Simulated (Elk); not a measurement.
**Where the states of YB2 lie**

```cif
data_structure
_symmetry_space_group_name_H-M 'P6/mmm'
_symmetry_Int_Tables_number 191
_cell_length_a 3.3042
_cell_length_b 3.3042
_cell_length_c 3.8465
_cell_angle_alpha 90.000
_cell_angle_beta 90.000
_cell_angle_gamma 120.000
_cell_volume 36.37
loop_
_atom_site_label
_atom_site_type_symbol
_atom_site_symmetry_multiplicity
_atom_site_Wyckoff_symbol
_atom_site_fract_x
_atom_site_fract_y
_atom_site_fract_z
_atom_site_occupancy
Y1 Y 1 a 0.00000 0.00000 0.00000 1
B1 B 2 d 0.33333 0.66667 0.50000 1
```

The runs use the primitive cell with vectors (3.304, 0.000, 0.000), (-1.652, 2.862, 0.000), (0.000, 0.000, 3.846) Å, to which the k mesh refers.

The geometry is COD entry 1510853, unchecked; take it as a test cell.

Spin polarisation is left out, and whether a magnetic state lies lower isn't shown here.

Level of theory: DFT, PBE, all-electron APW+lo, Dirac cores, scalar-relativistic bands in Elk 11.2.3 with local patches.

Settings: a Γ-centred 10×10×8 k mesh, Fermi–Dirac smearing of 0.0272 eV, R·Kmax = 8 on the mean sphere radius, lmax = 10, no spin polarisation; no run of a second program bears this one out, and levels, gaps and moments can depend on Elk's basis and start.

States per eV and cell, averaged over 0.6 eV, from -9.6 to 5.9 eV, with energies (bin centres) from the Fermi level; empty bins are left out. The partial columns, the largest 4 alone, are parts inside the muffin-tin spheres by angular momentum, or the part between the spheres (interstitial), summed over atoms of an element.

```csv
E (eV),total,interstitial,Y d,B p,B s
-9.4,0.41,0.22,0.00,0.01,0.15
-8.8,0.71,0.37,0.01,0.02,0.26
-8.2,0.86,0.45,0.03,0.04,0.30
-7.6,0.82,0.43,0.03,0.06,0.28
-7.1,0.36,0.18,0.01,0.03,0.12
-6.5,0.20,0.11,0.01,0.03,0.05
-5.9,0.74,0.39,0.03,0.12,0.18
-5.3,0.66,0.34,0.03,0.12,0.15
-4.8,0.49,0.26,0.02,0.10,0.09
-4.2,0.60,0.33,0.03,0.14,0.07
-3.6,0.83,0.47,0.04,0.22,0.05
-3.0,1.13,0.61,0.06,0.36,0.04
-2.4,1.44,0.77,0.11,0.46,0.04
-1.9,2.07,1.13,0.21,0.60,0.03
-1.3,1.73,0.93,0.18,0.53,0.01
-0.7,1.35,0.73,0.21,0.34,0.00
-0.1,1.12,0.61,0.28,0.18,0.00
0.5,0.90,0.49,0.28,0.11,0.00
1.0,0.42,0.22,0.14,0.05,0.00
1.6,0.17,0.08,0.06,0.02,0.00
2.2,0.43,0.21,0.13,0.07,0.00
2.8,1.07,0.53,0.31,0.18,0.02
3.3,1.09,0.51,0.37,0.15,0.03
3.9,1.11,0.49,0.42,0.13,0.03
4.5,1.38,0.58,0.54,0.16,0.05
5.1,1.52,0.60,0.66,0.15,0.05
5.7,1.95,0.73,0.88,0.18,0.09
```

Which of the resolved shells contributes most within 0.3 eV of the Fermi level?

Y d, with 28 % of all states there; B p follows with 14 %.

The Elk run behind this (3 atoms in its input) took 79 s of wall time on one thread (processor not recorded).
